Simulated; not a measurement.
**Ti2C, before and after**

Recipe of this trial structure of Ti2C: random cell by space group and Wyckoff sites (P-42m, No. 111). The dimensions are guesses.

start.xyz

```xyz
6
Lattice="5.1745 0.0000 0.0000 0.0000 5.1745 0.0000 0.0000 0.0000 3.3014" Properties=species:S:1:pos:R:3 pbc="T T T"
Ti    3.8585    3.8585    2.5620
Ti    1.3161    1.3161    2.5620
Ti    3.8585    1.3161    0.7394
Ti    1.3161    3.8585    0.7394
C     2.5873    0.0000    0.0000
C     0.0000    2.5873    0.0000
```

These are results of an electronic-structure code, DFT PBE, scalar-relativistic, plane waves, PAW, not measurements. Cutoff 420 eV, Gaussian smearing, Γ-centred meshes. Cell and atoms relax first on a coarse mesh and then on a finer one. In between, the cell is made exact in the group found at 0.06 Å. In metals the finer mesh still leaves noise of several meV/atom or more. The steps can't lower the symmetry of their start. No spin polarisation in the relaxation; trial moments died out in a coarse test.

end.xyz

```xyz
3
Lattice="3.7576 0.0000 0.0000 0.0000 3.7576 0.0000 0.0000 0.0000 2.8055" Properties=species:S:1:pos:R:3 pbc="T T T"
Ti    1.8788    0.0000    1.9852
Ti    0.0000    1.8788    0.8202
C     1.8788    1.8788    0.0000
```

The symmetry goes from P-42m (No. 111) to P-4m2 (No. 115), and the primitive cell from 6 to 3 atoms. The volume per atom shrinks by 10.4 %, from 14.7 to 13.2 Å³. The shortest distance goes from 1.97 Å (Ti–C) to 2.05 Å (Ti–C). The energy falls by about 0.19 eV/atom (the start's value is from the coarse mesh). The end is written in a standard setting, so origin, axes and order of atoms can differ from the start's.

```
Volume per atom                             : 13.20 Å³
Density                                     : 4.52 g/cm³
Energy over the elements                    : −0.18 eV/atom
Gap on the 12×12×16 mesh of the 3-atom cell : 0 eV (a metal)
```

Energies over the elements count from the elements' standard structures at the same level, with no fitted energy shifts.

The last run used Gaussian smearing of 0.10 eV. The reference form of C is held partly by dispersion forces, which this level lacks. Symmetry constrained the relaxation, so the result can be a saddle point. In all, the 3 runs took 3.8 min on 1 thread of Intel(R) Xeon(R) Platinum 8259CL CPU @ 2.50GHz (Skylake/Cascade Lake), with other jobs on the host. Another cell of Ti2C relaxed alike, in Fd-3m (a Materials Project cell), lies 0.49 eV/atom lower, so this cell isn't the stable form at this level.
